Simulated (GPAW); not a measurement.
The system is ScF3.

```
Sc F
1.0
     4.01245    0.00000    0.00000
     0.00000    4.01245    0.00000
     0.00000    0.00000    4.01245
Sc F
1 3
Direct
  0.00000 0.00000 0.00000
  0.00000 0.00000 0.50000
  0.00000 0.50000 0.00000
  0.50000 0.00000 0.00000
```

Program: GPAW 26.7.0. Alike in all runs: no spin polarisation; cell as given.

**Question.** Order these runs on this cell by their band gap on the k mesh, lowest first.
A. level PBEsol+U; potentials or basis PAW data sets generated in the run's folder for this functional, pw; U Sc d U = 3 eV; k mesh 7 × 7 × 7; cutoff (eV) 800; smearing fermi-dirac 0.05 eV
B. level PBEsol+U; potentials or basis PAW data sets generated in the run's folder for this functional, pw; U Sc d U = 1 eV; k mesh 7 × 7 × 7; cutoff (eV) 800; smearing fermi-dirac 0.05 eV
C. level PBEsol+U; potentials or basis PAW data sets generated in the run's folder for this functional, pw; U Sc d U = 8 eV; k mesh 7 × 7 × 7; cutoff (eV) 800; smearing fermi-dirac 0.05 eV
D. level r2SCAN; potentials or basis GPAW PAW data sets (gpaw-data 1.2.1), pw; k mesh 6 × 6 × 6; cutoff (eV) 800; smearing fermi-dirac 0.05 eV
E. level LDA; potentials or basis the program's PAW data sets (release 1.2.1) made for this functional, pw; k mesh 6 × 6 × 6; cutoff (eV) 600; smearing fermi-dirac 0.001 eV; response ecut 80 eV; response k mesh 15 × 15 × 15; response bands 56; kernels ["RPA", "Bootstrap", "LR0.2"]; coarser k mesh 11 × 11 × 11

**Answer.** E (6.20 eV), B (6.61 eV), D (7.06 eV), A (7.26 eV), C (7.69 eV).

Caveats: the long-wavelength limit can be off by several per cent where d states take part (some runs); an odd mesh through Γ misses points on the zone boundary, where band edges often lie (some runs).

Not every run made on this cell is shown here.

Cost: 5 timed runs behind this (inputs of 4 atoms) took 3 to 9.8 min of wall time each (median 3.4 min), on one thread of various AMD EPYC, Arm Neoverse and Intel Xeon processors. Of these: PBEsol+U band structure (3 runs), 3 to 3.4 min each; r2SCAN band structure, 4.1 min. Each time covers all that its run computed. The hosts were shared with other jobs, which can slow a run.
